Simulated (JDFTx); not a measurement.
# YSb (Fm-3m) in JDFTx: settings compared

The runs below take YSb through single point, with LDA, PBEsol, HSE06.

Everything below comes from runs of JDFTx 1.7.0 (patched build). Logs are shortened: lines on timing, memory, paths and dates and some standing lists are left out, and cuts for length are marked. The log counts tension as positive stress, the text compression.

## Step 1: Starting point

Symmetry: Fm-3m, No. 225, cubic system. Conventional cell: a = 6.190 Å, b = 6.190 Å, c = 6.190 Å, α = 90.00°, β = 90.00°, γ = 90.00°. Around Sb (site symmetry m-3m) lie 6 Y at 3.10 Å. Y (site symmetry m-3m) is surrounded by 6 Sb at 3.10 Å.

## Step 2: Single point, LDA

Input file YSb.in:

```
lattice \
    0.0000000000     3.0950000000     3.0950000000 \
    3.0950000000     0.0000000000     3.0950000000 \
    3.0950000000     3.0950000000     0.0000000000
latt-scale 1.889726124626 1.889726124626 1.889726124626
coords-type Lattice
ion Sb     0.0000000000     0.0000000000     0.0000000000 1
ion Y      0.5000000000     0.5000000000     0.5000000000 1

ion-species pseudo/Sb.upf
ion-species pseudo/Y.upf
elec-cutoff 42 336
elec-ex-corr lda-PW
kpoint-folding 8 8 8
elec-smearing Gauss 0.0018374661
elec-n-bands 19
electronic-SCF nIterations 100 energyDiffThreshold 1e-09
electronic-minimize nIterations 30 energyDiffThreshold 1e-7
converge-empty-states yes
forces-output-coords Cartesian

dump-name run.$VAR
dump End Ecomponents EigStats BandEigs Kpoints Forces Stress
```

Potentials or basis: PseudoDojo-SR-LDA-0.4.1-standard with smoothed tails.

Command:

```bash
jdftx -c 1 -i YSb.in -o YSb.out
```

Log:

```text
*************** JDFTx 1.7.0 (patched build) ***************

Input parsed successfully to the following command list (including defaults):
[... the input with its defaults ...]

---------- Setting up symmetries ----------

Found 48 point-group symmetries of the bravais lattice
Found 48 space-group symmetries with basis
Applied RMS atom displacement 0 bohrs to make symmetries exact.

---------- Initializing the Grid ----------
R =
[            0       5.8487       5.8487  ]
[       5.8487            0       5.8487  ]
[       5.8487       5.8487            0  ]
unit cell volume = 400.137
G =
[  -0.537144   0.537144   0.537144  ]
[   0.537144  -0.537144   0.537144  ]
[   0.537144   0.537144  -0.537144  ]
Minimum fftbox size, Smin = [  72  72  72  ]
Chosen fftbox size, S = [  72  72  72  ]

---------- Initializing tighter grid for wavefunction operations ----------
R =
[            0       5.8487       5.8487  ]
[       5.8487            0       5.8487  ]
[       5.8487       5.8487            0  ]
unit cell volume = 400.137
G =
[  -0.537144   0.537144   0.537144  ]
[   0.537144  -0.537144   0.537144  ]
[   0.537144   0.537144  -0.537144  ]
Minimum fftbox size, Smin = [  52  52  52  ]
Chosen fftbox size, S = [  54  54  54  ]

---------- Exchange Correlation functional ----------
Initalized Slater LDA exchange.
Initalized Perdew-Wang LDA correlation.

---------- Setting up pseudopotentials ----------
Width of ionic core gaussian charges (only for fluid interactions / plotting) set to 0

Reading pseudopotential file 'pseudo/Sb.upf':
  'Sb' pseudopotential, 'SLA  PW   NOGX NOGC' functional
  Generated using ONCVPSP code by D. R. Hamann
  15 valence electrons, 3 orbitals, 6 projectors, 1001 radial grid points, with lMax = 2
    4D    l: 2   occupation: 10.0   eigenvalue: -1.233245
    5S    l: 0   occupation:  2.0   eigenvalue: -0.480876
    5P    l: 1   occupation:  3.0   eigenvalue: -0.183477
  Core radius for overlap checks: 2.05 bohrs.

Reading pseudopotential file 'pseudo/Y.upf':
  'Y' pseudopotential, 'SLA  PW   NOGX NOGC' functional
  Generated using ONCVPSP code by D. R. Hamann
  11 valence electrons, 4 orbitals, 6 projectors, 1001 radial grid points, with lMax = 2
    4S    l: 0   occupation:  2.0   eigenvalue: -1.763886
    4P    l: 1   occupation:  6.0   eigenvalue: -1.027036
    4D    l: 2   occupation:  1.0   eigenvalue: -0.097162
    5S    l: 0   occupation:  2.0   eigenvalue: -0.155421
  Core radius for overlap checks: 1.53 bohrs.

Initialized 2 species with 2 total atoms.

Folded 1 k-points by 8x8x8 to 512 k-points.

---------- Setting up k-points, bands, fillings ----------
Reduced to 29 k-points under symmetry.
Computing the number of bands and number of electrons
Calculating initial fillings.
nElectrons:  26.000000   nBands: 19   nStates: 29

----- Setting up reduced wavefunction bases (one per k-point) -----
average nbasis = 5202.424 , ideal nbasis = 5202.074

---------- Setting up ewald sum ----------
Optimum gaussian width for ewald sums = 2.656379 bohr.
Real space sum over 1331 unit cells with max indices [  5  5  5  ]
Reciprocal space sum over 2197 terms with max indices [  6  6  6  ]

---------- Allocating electronic variables ----------
Initializing wave functions:  linear combination of atomic orbitals
Sb pseudo-atom occupations:   s ( 2 )  p ( 3 )  d ( 10 )
Y pseudo-atom occupations:   s ( 2 2 )  p ( 6 )  d ( 1 )
	FillingsUpdate:  mu: +0.379755419  nElectrons: 26.000000
LCAOMinimize: Iter:   0  F: -119.1707975519752551  |grad|_K:  2.279e-03  alpha:  1.000e+00
	FillingsUpdate:  mu: +0.381727214  nElectrons: 26.000000
LCAOMinimize: Iter:   1  F: -119.1844016544724951  |grad|_K:  3.879e-04  alpha:  3.475e-01  linmin: -2.318e-01  cgtest:  9.304e-01
LCAOMinimize: Encountered beta<0, resetting CG.
[... 6 lines of inner loops ...]
LCAOMinimize: Iter:   4  F: -119.1847664079787137  |grad|_K:  5.205e-07  alpha:  4.099e-01  linmin:  2.682e-04  cgtest: -1.330e-03
	FillingsUpdate:  mu: +0.380754129  nElectrons: 26.000000
LCAOMinimize: Iter:   5  F: -119.1847664094410106  |grad|_K:  1.816e-08  alpha:  9.418e-01  linmin:  1.639e-02  cgtest: -2.918e-01
LCAOMinimize: Converged (|Delta F|<1.000000e-06 for 2 iters).

-------- Electronic minimization -----------
Will mix electronic density at each iteration.
	FillingsUpdate:  mu: +0.380754129  nElectrons: 26.000000
	FillingsUpdate:  mu: +0.373559592  nElectrons: 26.000000
SCF: Cycle:  0   F: -119.213534719682201   dF: -2.877e-02   |Residual|: 3.473e-02   |deigs|: 2.468e-02
	FillingsUpdate:  mu: +0.371102035  nElectrons: 26.000000
SCF: Cycle:  1   F: -119.215267315257407   dF: -1.733e-03   |Residual|: 1.642e-02   |deigs|: 1.040e-02
	FillingsUpdate:  mu: +0.369203745  nElectrons: 26.000000
SCF: Cycle:  2   F: -119.215574760843495   dF: -3.074e-04   |Residual|: 5.045e-03   |deigs|: 7.091e-03
	FillingsUpdate:  mu: +0.369184681  nElectrons: 26.000000
SCF: Cycle:  3   F: -119.215585493909273   dF: -1.073e-05   |Residual|: 1.588e-03   |deigs|: 9.944e-04
	FillingsUpdate:  mu: +0.369038503  nElectrons: 26.000000
SCF: Cycle:  4   F: -119.215586816465546   dF: -1.323e-06   |Residual|: 3.485e-04   |deigs|: 3.357e-04
	FillingsUpdate:  mu: +0.369071315  nElectrons: 26.000000
SCF: Cycle:  5   F: -119.215587387717392   dF: -5.713e-07   |Residual|: 1.576e-04   |deigs|: 1.186e-04
	FillingsUpdate:  mu: +0.369058229  nElectrons: 26.000000
SCF: Cycle:  6   F: -119.215587646713189   dF: -2.590e-07   |Residual|: 3.989e-05   |deigs|: 4.460e-05
	FillingsUpdate:  mu: +0.369058144  nElectrons: 26.000000
SCF: Cycle:  7   F: -119.215587776659817   dF: -1.299e-07   |Residual|: 2.066e-05   |deigs|: 4.820e-05
	FillingsUpdate:  mu: +0.369056024  nElectrons: 26.000000
SCF: Cycle:  8   F: -119.215587844759810   dF: -6.810e-08   |Residual|: 5.892e-06   |deigs|: 1.929e-05
	FillingsUpdate:  mu: +0.369056698  nElectrons: 26.000000
SCF: Cycle:  9   F: -119.215587877147740   dF: -3.239e-08   |Residual|: 6.350e-06   |deigs|: 7.870e-05
	FillingsUpdate:  mu: +0.369056404  nElectrons: 26.000000
SCF: Cycle: 10   F: -119.215587893626278   dF: -1.648e-08   |Residual|: 1.970e-06   |deigs|: 6.675e-05
	FillingsUpdate:  mu: +0.369056536  nElectrons: 26.000000
SCF: Cycle: 11   F: -119.215587900757157   dF: -7.131e-09   |Residual|: 1.728e-06   |deigs|: 2.257e-04
	FillingsUpdate:  mu: +0.369056501  nElectrons: 26.000000
SCF: Cycle: 12   F: -119.215587905093969   dF: -4.337e-09   |Residual|: 3.092e-06   |deigs|: 1.280e-04
	FillingsUpdate:  mu: +0.369056508  nElectrons: 26.000000
SCF: Cycle: 13   F: -119.215587907131692   dF: -2.038e-09   |Residual|: 2.389e-06   |deigs|: 1.969e-05
	FillingsUpdate:  mu: +0.369056503  nElectrons: 26.000000
SCF: Cycle: 14   F: -119.215587908198202   dF: -1.067e-09   |Residual|: 2.535e-06   |deigs|: 1.940e-05
	FillingsUpdate:  mu: +0.369056504  nElectrons: 26.000000
SCF: Cycle: 15   F: -119.215587908683020   dF: -4.848e-10   |Residual|: 1.856e-06   |deigs|: 7.909e-06
	FillingsUpdate:  mu: +0.369056502  nElectrons: 26.000000
SCF: Cycle: 16   F: -119.215587908934523   dF: -2.515e-10   |Residual|: 1.852e-06   |deigs|: 1.096e-05
SCF: Converged (|Delta E|<1.000000e-09 for 2 iters).

Setting wave functions to eigenvectors of Hamiltonian
Converging empty states (this may take a while): |deigs|: 3.538e-05

# Stress tensor in Cartesian coordinates [Eh/a0^3]:
[  0.000132454            0            0  ]
[            0  0.000132454            0  ]
[            0            0  0.000132454  ]

# Ionic positions in lattice coordinates:
ion Sb   0.000000000000000   0.000000000000000   0.000000000000000 1
ion Y   0.500000000000000   0.500000000000000   0.500000000000000 1

# Forces in Cartesian coordinates:
force Sb   0.000000000000000   0.000000000000000  -0.000000000000000 1
force Y  -0.000000000000000   0.000000000000000   0.000000000000000 1

# Energy components:
   Eewald =      -83.1797384825337502
       EH =       29.1734694379470554
     Eloc =      -96.7473550182593982
      Enl =      -15.0279380003370910
      Exc =      -30.3423442985972294
 Exc_core =       12.4717073412306583
       KE =       64.4366726511203609
-------------------------------------
     Etot =     -119.2155263694293836
       TS =        0.0000615395051348
-------------------------------------
        F =     -119.2155879089345234

IonicMinimize: Iter:   0  F: -119.215587908934523  |grad|_K:        nan
IonicMinimize: None of the convergence criteria satisfied after 0 iterations.

#--- Lowdin population analysis ---
# oxidation-state Sb -0.389
# oxidation-state Y +0.433

Dumping 'run.eigStats' ...
	eMin: -1.202181 at state 0 ( [ +0.000000 +0.000000 +0.000000 ] spin 0 )
	HOMO: +0.368756 at state 5 ( [ +0.000000 +0.125000 +0.125000 ] spin 0 )
	mu  : +0.369056
	LUMO: +0.376256 at state 12 ( [ +0.000000 +0.250000 +0.250000 ] spin 0 )
	eMax: +0.650524 at state 28 ( [ +0.250000 +0.500000 -0.250000 ] spin 0 )
	HOMO-LUMO gap: +0.007499
	Optical gap  : +0.025977 at state 12 ( [ +0.000000 +0.250000 +0.250000 ] spin 0 )
Done!
[note: the HOMO, LUMO and gaps printed at the end count levels as full or empty at half filling, so they show a gap where a level is partly filled]
```

Wall time 3.7 min (1 thread of Arm Neoverse V1, shared host); peak memory 0.2 GiB.

What came out:

```
Free energy            : -3244.0214 eV
Pressure               : -3.9 GPa
Band gap on the k mesh : none (metal or under the smearing width)
Loewdin charges        : Sb -0.39; Y +0.43 e
```

Levels at points of the mesh, in eV from the Fermi level:
```
           k point  band 11  band 12  band 13  band 14  band 15  band 16
(0.00, 0.00, 0.00)     0.76     0.76     0.76     1.08     1.08     1.08
(0.00, 0.00, 0.50)    -4.16    -1.75    -1.75     2.86     2.86     3.10
(0.00, 0.50, 0.50)    -2.82    -0.70    -0.70    -0.42     2.53     2.84
```

Spin-orbit coupling is left out, which matters for the levels of Sb.

## Step 3: Single point, PBEsol

Input file YSb.in:

```
include YSb.lattice
coords-type Lattice
include YSb.ionpos

ion-species pseudo/Sb.upf
ion-species pseudo/Y.upf
elec-cutoff 40 320
elec-ex-corr gga-PBEsol
kpoint-folding 8 8 8
elec-smearing Fermi 0.0018374661
elec-n-bands 19
electronic-SCF nIterations 100 energyDiffThreshold 1e-09
electronic-minimize nIterations 30 energyDiffThreshold 1e-7
converge-empty-states yes
forces-output-coords Cartesian

dump-name run.$VAR
dump End Ecomponents EigStats BandEigs Kpoints Forces Stress ElecDensity Dtot KEdensity
```

Input file YSb.lattice:

```
lattice \
    0.0000000000     5.8487023557     5.8487023557 \
    5.8487023557     0.0000000000     5.8487023557 \
    5.8487023557     5.8487023557     0.0000000000
```

Input file YSb.ionpos:

```
ion Sb     0.0000000000     0.0000000000     0.0000000000 1
ion Y      0.5000000000     0.5000000000     0.5000000000 1
```

Potentials or basis: PseudoDojo-SR-PBEsol-0.4.1-standard with smoothed tails.

Command:

```bash
jdftx -c 1 -i YSb.in -o YSb.out
```

Wall time 2.5 min (1 thread of Arm Neoverse V1, shared host); peak memory 0.19 GiB.

The run converged. Its results:

```
Free energy            : -3238.1164 eV
Pressure               : -2.2 GPa
Band gap on the k mesh : none (metal or under the smearing width)
Loewdin charges        : Sb -0.38; Y +0.42 e
```

Levels at points of the mesh, in eV from the Fermi level:
| k point | band 9 | band 10 | band 11 | band 12 | band 13 | band 14 | band 15 | band 16 | band 17 | band 18 |
| --- | --- | --- | --- | --- | --- | --- | --- | --- | --- | --- |
| (0.00, 0.00, 0.00) | -22.77 | -9.86 | 0.75 | 0.75 | 0.75 | 1.09 | 1.09 | 1.09 | 1.71 | 1.71 |
| (0.00, 0.00, 0.50) | -22.76 | -8.40 | -4.19 | -1.76 | -1.76 | 2.91 | 2.91 | 3.15 | 3.33 | 6.08 |
| (0.00, 0.50, 0.50) | -22.80 | -8.70 | -2.88 | -0.72 | -0.72 | -0.45 | 2.54 | 2.87 | 3.56 | 3.56 |

The run has no spin-orbit coupling, so splittings on Sb are missing.

(Part 1 of 2 ends here.)
